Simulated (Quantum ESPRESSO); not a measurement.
# PbF2 (Fluorocronite) (Fm-3m) in Quantum ESPRESSO: notebook, part 3 of 3

Quantum ESPRESSO 7.5. Earlier steps stand in the parts before.

### Step 5. Phonons, LDA

The input, pw.in:

```
&CONTROL
  calculation = 'scf'
  prefix = 'pwscf'
  outdir = './tmp'
  pseudo_dir = './pseudo'
  tprnfor = .true.
  tstress = .true.
  disk_io = 'low'
/
&SYSTEM
  ibrav = 0
  nat = 3
  ntyp = 2
  ecutwfc = 84
  nbnd = 21
  occupations = 'smearing'
  smearing = 'fd'
  degauss = 0.00367493
/
&ELECTRONS
  conv_thr = 6d-10
  electron_maxstep = 120
  mixing_beta = 0.5
/
ATOMIC_SPECIES
Pb   207.2000 Pb.upf
F     18.9984 F.upf
CELL_PARAMETERS angstrom
   0.0000000000    2.9636600000    2.9636600000
   2.9636600000    0.0000000000    2.9636600000
   2.9636600000    2.9636600000    0.0000000000
ATOMIC_POSITIONS crystal
Pb     0.0000000000    0.0000000000    0.0000000000
F      0.7500000000    0.7500000000    0.7500000000
F      0.2500000000    0.2500000000    0.2500000000
K_POINTS automatic
4 4 4 1 1 1
```

The input, relax.in:

```
&CONTROL
  calculation = 'vc-relax'
  prefix = 'pwscf'
  outdir = './tmp'
  pseudo_dir = './pseudo'
  tprnfor = .true.
  tstress = .true.
  disk_io = 'low'
  nstep = 40
  forc_conv_thr = 0.0001
  etot_conv_thr = 1d-06
/
&SYSTEM
  ibrav = 0
  nat = 3
  ntyp = 2
  ecutwfc = 84
  nbnd = 21
  occupations = 'smearing'
  smearing = 'fd'
  degauss = 0.00367493
/
&ELECTRONS
  conv_thr = 6d-10
  electron_maxstep = 120
  mixing_beta = 0.5
/
&IONS
  ion_dynamics = 'bfgs'
/
&CELL
  cell_dynamics = 'bfgs'
  press = 0
  press_conv_thr = 0.2
/
ATOMIC_SPECIES
Pb   207.2000 Pb.upf
F     18.9984 F.upf
CELL_PARAMETERS angstrom
   0.0000000000    2.9636600000    2.9636600000
   2.9636600000    0.0000000000    2.9636600000
   2.9636600000    2.9636600000    0.0000000000
ATOMIC_POSITIONS crystal
Pb     0.0000000000    0.0000000000    0.0000000000
F      0.7500000000    0.7500000000    0.7500000000
F      0.2500000000    0.2500000000    0.2500000000
K_POINTS automatic
4 4 4 1 1 1
```

The input, scf2.in:

```
&CONTROL
  calculation = 'scf'
  prefix = 'pwscf'
  outdir = './tmp'
  pseudo_dir = './pseudo'
  tprnfor = .true.
  tstress = .true.
  disk_io = 'low'
/
&SYSTEM
  ibrav = 0
  nat = 3
  ntyp = 2
  ecutwfc = 84
  nbnd = 21
  occupations = 'fixed'
/
&ELECTRONS
  conv_thr = 1d-13
  electron_maxstep = 120
  mixing_beta = 0.5
  startingpot = 'file'
  startingwfc = 'file'
/
ATOMIC_SPECIES
Pb   207.2000 Pb.upf
F     18.9984 F.upf
CELL_PARAMETERS angstrom
   0.0000000000    2.9055353839    2.9055353839
   2.9055353839    0.0000000000    2.9055353839
   2.9055353839    2.9055353839    0.0000000000
ATOMIC_POSITIONS crystal
Pb     0.0000000000    0.0000000000    0.0000000000
F      0.7500000000    0.7500000000    0.7500000000
F      0.2500000000    0.2500000000    0.2500000000
K_POINTS automatic
4 4 4 1 1 1
```

The input, ph.in:

```
phonons of PbF2
&INPUTPH
  prefix = 'pwscf'
  outdir = './tmp'
  tr2_ph = 1d-18
  fildyn = 'dyn'
  niter_ph = 90
  alpha_mix(1) = 0.7
/
0.1767766953 0.7071067812 0.1767766953
```

Potentials or basis: PseudoDojo 0.4.1 SR LDA standard.

Started as:

```
OMP_NUM_THREADS=1 mpirun -n 4 pw.x -nk 2 -in pw.in > pw.out
OMP_NUM_THREADS=1 mpirun -n 4 pw.x -nk 2 -in relax.in > relax.out
OMP_NUM_THREADS=1 mpirun -n 4 pw.x -nk 2 -in scf2.in > scf2.out
OMP_NUM_THREADS=1 mpirun -n 4 ph.x -nk 2 -in ph.in > ph.out
```

pw.out:

```text
This program is part of the open-source Quantum ESPRESSO suite
     for quantum simulation of materials; please cite
[... 6 lines left out ...]
     using ibrav=0 with symmetry is DISCOURAGED, use correct ibrav instead

     K-points division:     npool     =       2
     Subspace diagonalization in iterative solution of the eigenvalue problem:
     a serial algorithm will be used

     --------------------
     sticks:   dense  smooth     PW     G-vecs:    dense   smooth      PW
     Min         729     729    210                18306    18306    2883
     Max         730     730    211                18307    18307    2886
     Sum        1459    1459    421                36613    36613    5769

     Using Slab Decomposition

     bravais-lattice index     =            0
     lattice parameter (alat)  =       7.9203  a.u.
     unit-cell volume          =     351.3272 (a.u.)^3
     number of atoms/cell      =            3
     number of atomic types    =            2
     number of electrons       =        28.00
     number of Kohn-Sham states=           21
     kinetic-energy cutoff     =      84.0000  Ry
     charge density cutoff     =     336.0000  Ry
     scf convergence threshold =      6.0E-10
     mixing beta               =       0.5000
     number of iterations used =            8  plain     mixing
     Exchange-correlation= SLA  PW   NOGX NOGC
[... 145 lines left out ...]
     2.2086   2.3101   2.3101   2.8197   2.8197   3.2551  10.8616  11.5429
    11.5429  16.0122  19.2995  19.2995  21.5559

          k = 0.2652 0.2652-0.0884 (  4579 PWs)   bands (ev):

   -15.6595 -15.3156  -9.3730  -9.3661  -9.3297  -9.3090  -9.2526  -0.9354
     1.8495   2.0440   2.3259   2.6125   3.0266   4.2469   9.9816  11.8275
    12.0442  17.1190  18.2500  19.1397  20.9825

          k =-0.2652-0.2652 0.4419 (  4558 PWs)   bands (ev):
[... 19 lines left out ...]
   -15.4981 -15.4490  -9.3532  -9.3244  -9.3104  -9.2623  -9.2043  -1.6084
     1.1615   1.7539   2.4881   3.1783   3.2583   4.7643  10.1219  11.2871
    12.3147  14.6387  19.2834  20.4604  21.5391

          k = 0.0884-0.2652 0.4419 (  4567 PWs)   bands (ev):

   -15.5664 -15.3941  -9.3536  -9.3505  -9.3211  -9.2886  -9.2131  -1.3287
     1.4660   1.9003   2.3429   2.9075   3.1332   4.6049   9.9320  11.6269
    12.3086  15.6272  18.7885  20.4600  21.0337

          k =-0.6187 0.0884 0.0884 (  4561 PWs)   bands (ev):

   -15.5311 -15.4155  -9.3629  -9.3172  -9.3041  -9.2985  -9.1686  -1.6439
     1.2662   1.3173   3.0948   3.2232   3.2415   4.6426   9.3342  12.1159
    12.5295  13.8926  19.3042  20.9065  21.8131

          k = 0.2652 0.2652 0.2652 (  4570 PWs)   bands (ev):
[... 7 lines left out ...]
   -15.5018 -15.4516  -9.3509  -9.3443  -9.3163  -9.2637  -9.2103  -1.4744
     1.4334   1.7482   2.3522   2.9432   3.1822   4.7655  10.2808  11.1347
    12.4667  15.2552  18.8439  20.3161  21.6263

     the Fermi energy is     7.8331 ev

!    total energy              =    -238.99816784 Ry
     estimated scf accuracy    <          1.1E-10 Ry
     smearing contrib. (-TS)   =      -0.00000000 Ry
     internal energy E=F+TS    =    -238.99816784 Ry

     The total energy is F=E-TS. E is the sum of the following terms:
     one-electron contribution =     -78.04690950 Ry
     hartree contribution      =      58.02799819 Ry
     xc contribution           =     -61.03796880 Ry
     ewald contribution        =    -157.94128773 Ry

     convergence has been achieved in  10 iterations

     Forces acting on atoms (cartesian axes, Ry/au):

     atom    1 type  1   force =     0.00000000   -0.00000000    0.00000000
     atom    2 type  2   force =     0.00000000   -0.00000000    0.00000000
     atom    3 type  2   force =    -0.00000000    0.00000000   -0.00000000

     Total force =     0.000000     Total SCF correction =     0.000000

     Computing stress (Cartesian axis) and pressure

          total   stress  (Ry/bohr**3)                   (kbar)     P=      -45.45
  -0.00030899   0.00000000   0.00000000          -45.45        0.00        0.00
   0.00000000  -0.00030899   0.00000000            0.00      -45.45        0.00
   0.00000000   0.00000000  -0.00030899            0.00        0.00      -45.45

=------------------------------------------------------------------------------=
   JOB DONE.
=------------------------------------------------------------------------------=
```

relax.out:

```text
This program is part of the open-source Quantum ESPRESSO suite
     for quantum simulation of materials; please cite
[... 6 lines left out ...]
     using ibrav=0 with symmetry is DISCOURAGED, use correct ibrav instead

     K-points division:     npool     =       2
[... 1074 lines left out ...]
  -0.00000045   0.00000000   0.00000000           -0.07        0.00        0.00
   0.00000000  -0.00000045   0.00000000            0.00       -0.07        0.00
   0.00000000   0.00000000  -0.00000045            0.00        0.00       -0.07

=------------------------------------------------------------------------------=
   JOB DONE.
=------------------------------------------------------------------------------=
```

Wall time 8.4 min (4 MPI ranks of Intel Xeon 6975P-C (Granite Rapids), shared host); peak memory 0.36 GiB.

What came out:

```
Free energy                                 : -3251.7806 eV
Relaxed volume                              : 16.35 Å³/atom
Relaxed cell                                : a = 4.109 Å, b = 4.109 Å, c = 4.109 Å, α = 60.00°, β = 60.00°, γ = 60.00°
Space group after relaxing (to 0.05 Å)      : Fm-3m (No. 225)
Pressure after relaxing                     : 0.0 GPa
Highest phonon frequency at the q point run : 327 cm⁻¹
```

Step by step:
```
step  energy change (eV)  largest force (eV/Å)  pressure (GPa)  volume (Å³)
   1              0.0000                0.0000           -4.55        52.06
   2             -0.0280                0.0000           -2.92        50.86
   3             -0.0450                0.0000           -0.08        49.10
   4             -0.0450                0.0000            0.01        49.06
```

Final structure:
```yaml
crystal:
  lattice:
    - [0.00000, 2.90554, 2.90554]
    - [2.90554, 0.00000, 2.90554]
    - [2.90554, 2.90554, 0.00000]
  atoms:
    - { symbol: Pb, position: [0.00000, 0.00000, 0.00000] }
    - { symbol: F, position: [0.75000, 0.75000, 0.75000] }
    - { symbol: F, position: [0.25000, 0.25000, 0.25000] }
```

Phonon frequencies in cm⁻¹ (negative: imaginary):
```csv
q point,frequencies
"(0.625, 0.250, 0.625)",63 92 119 148 157 162 188 195 327
```

Phonon modes at q = (0.625, 0.250, 0.625) in reciprocal lattice units:
```csv
mode,symmetry,cm⁻¹
1,B_1,63
2,A_1,92
3,B_2,119
4,B_2,148
5,B_2,157
6,B_1,162
7,A_1,188
8,A_2,195
9,A_1,327
```

The run has no spin-orbit coupling, so splittings on Pb are missing.
